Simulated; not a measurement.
**ZnSnO3: the gap against volume**

ZnSnO3, R3c, a = 5.342 Å, c = 14.210 Å. The structure is a Materials Project entry; whether it is the stable form wasn't checked. The program: PBE, PAW, 420 eV, Γ-centred 6×6×6 mesh on 10 atoms, Gaussian smearing 0.02 eV; no spin polarisation. Shape and atoms are relaxed at each volume; x = ln(V/V0) with V0 = 11.707 Å³/atom. The gap is read at the mesh points alone.

| x | gap y (eV) |
| --- | --- |
| -0.1278 | 1.868 |
| -0.0943 | 1.680 |
| -0.0619 | 1.491 |
| -0.0305 | 1.293 |
| 0.0000 | 1.098 |
| 0.0296 | 0.911 |
| 0.0583 | 0.728 |
| 0.0953 | ? |

Problem. Fit a straight line to the other rows, give the volume deformation potential of the gap and its pressure coefficient, and predict the missing gap. B0 = 161.5 GPa.

Solution. Means x = -0.03237, y = 1.2956; Σ(Δx)² = 0.02693, ΣΔxΔy = -0.1659; the slope is their ratio. y = 1.0961 − 6.1611 x. The slope is the deformation potential a = dE_g/d ln V = -6.16 eV, and dE_g/dP = −a/B0 = 38.1 meV/GPa. At x = 0.0953 the fit asked for gives 0.509 eV. The run gave 0.486 eV, so the fit is 0.023 eV too high, 1.7 % of the span of the series, against an rms of 0.009 eV on the fitted rows. The row lies outside the fitted range. With a term in x² added, a fit to the same known rows predicts 0.475 eV, a smaller miss on the other side.

Semilocal functionals give gaps under the measured ones; where shallow d states of Zn, Cd, Cu or Ag mix into an O valence top, changes of the gap are off too.

Wall time of the runs with 10 atoms in the input, where recorded: PBE fixed-volume relaxation (7 runs), 47 to 69 s each on 2 threads of Intel Xeon Platinum 8375C (Ice Lake); PBE cell relaxation, 3 min on 2 threads of Arm Neoverse N1. The times give a sense of scale, and aren't a controlled comparison. The hosts were shared, so the times are rough. The program was a development build.
